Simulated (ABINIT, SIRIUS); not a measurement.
This is a calculation of MnSe for ABINIT 10.8.3 (patched build). The cell is a database's computed one, not the measured one.

The input run.abi:

```
# Pseudopotentials
pp_dirpath "./"
pseudos "Se.upf, Mn.upf"

# Structure
acell 3*1.0
rprim
     0.0000000000     5.1670623618     5.1670623618
     5.1670623618     0.0000000000     5.1670623618
     5.1670623618     5.1670623618     0.0000000000
ntypat 2
znucl 34 25
natom 2
typat 1 2
xcart
     5.1670623618     5.1670623618     5.1670623618
     0.0000000000     0.0000000000     0.0000000000

# Plane-wave basis
ecut 48.0

# k points
kptopt 1
ngkpt 8 8 8
nshiftk 1
shiftk 0.0 0.0 0.0

# Exchange and correlation
ixc -116133

# Bands and occupations
nband 21
occopt 3
tsmear 0.00183747

# Spin
nsppol 2
spinat
     0.0000000000     0.0000000000     0.0000000000
     0.0000000000     0.0000000000     4.0000000000

# SCF cycle
nstep 100
tolvrs 1.0e-10

# Output
iomode 3
prtwf 0
prtden 0
prteig 0
prtebands 0
enunit 2
```

Potentials or basis: PseudoDojo NC SR PBEsol v0.4.1 standard.

Launch:

```sh
$ mpirun --bind-to none -np 4 abinit run.abi > log 2>&1
```

**Question.** What does the same run look like in SIRIUS 7.12.0? Potentials or basis there: all-electron FP-LAPW, apw+lo standard.

**Answer.** As run (cutoffs and basis follow the program's own potentials, and thresholds, step limits or extra output files can differ):

sirius.json

```json
{
  "control": {
    "processing_unit": "cpu",
    "std_evp_solver_name": "lapack",
    "gen_evp_solver_name": "lapack",
    "verbosity": 2,
    "print_forces": true,
    "ortho_rf": true,
    "use_second_variation": true,
    "rmt_max": 3.0,
    "num_bands_to_print": 24,
    "save_wf": true
  },
  "parameters": {
    "electronic_structure_method": "full_potential_lapwlo",
    "xc_functionals": ["XC_GGA_X_PBE_SOL", "XC_GGA_C_PBE_SOL"],
    "core_relativity": "dirac",
    "valence_relativity": "iora",
    "num_fv_states": 30,
    "smearing": "fermi_dirac",
    "smearing_width": 0.0018374661,
    "pw_cutoff": 20,
    "gk_cutoff": 3.67,
    "lmax_apw": 10,
    "lmax_rho": 8,
    "lmax_pot": 8,
    "num_mag_dims": 1,
    "auto_rmt": 0,
    "ngridk": [8, 8, 8],
    "shiftk": [0, 0, 0],
    "num_dft_iter": 80,
    "energy_tol": 1e-07,
    "density_tol": 1e-05,
    "use_symmetry": true
  },
  "settings": {"tol_ne": 1e-10},
  "iterative_solver": {"type": "exact"},
  "mixer": {"type": "anderson", "beta": 0.4, "max_history": 8},
  "unit_cell": {
    "lattice_vectors": [[0.0, 5.1670623618, 5.1670623618], [5.1670623618, 0.0, 5.1670623618], [5.1670623618, 5.1670623618, 0.0]],
    "atom_types": ["Mn", "Se"],
    "atom_files": {"Mn": "Mn.json", "Se": "Se.json"},
    "atoms": {"Mn": [[0.0, 0.0, 0.0, 0.0, 0.0, 4.0]], "Se": [[0.5, 0.5, 0.5, 0.0, 0.0, 0.0]]}
  }
}
```

Potentials or basis: all-electron FP-LAPW, apw+lo standard.

Run with:

```sh
$ OMP_NUM_THREADS=1 sirius.scf --input=sirius_start.json --output=start.json
$ OMP_NUM_THREADS=1 sirius.scf --input=sirius.json --output=output.json --task=1
```

Both were run:

|  | ABINIT | SIRIUS |
| --- | --- | --- |
| Net moment | 4.72 μB per cell | 4.68 μB per cell |

The magnetic state is the one that the start led to; the real crystal's order can differ.

Wall times with 2 atoms in the input: PBEsol single point in ABINIT, 69 s on 4 MPI ranks of Arm Neoverse V2. The hosts were shared with other jobs.
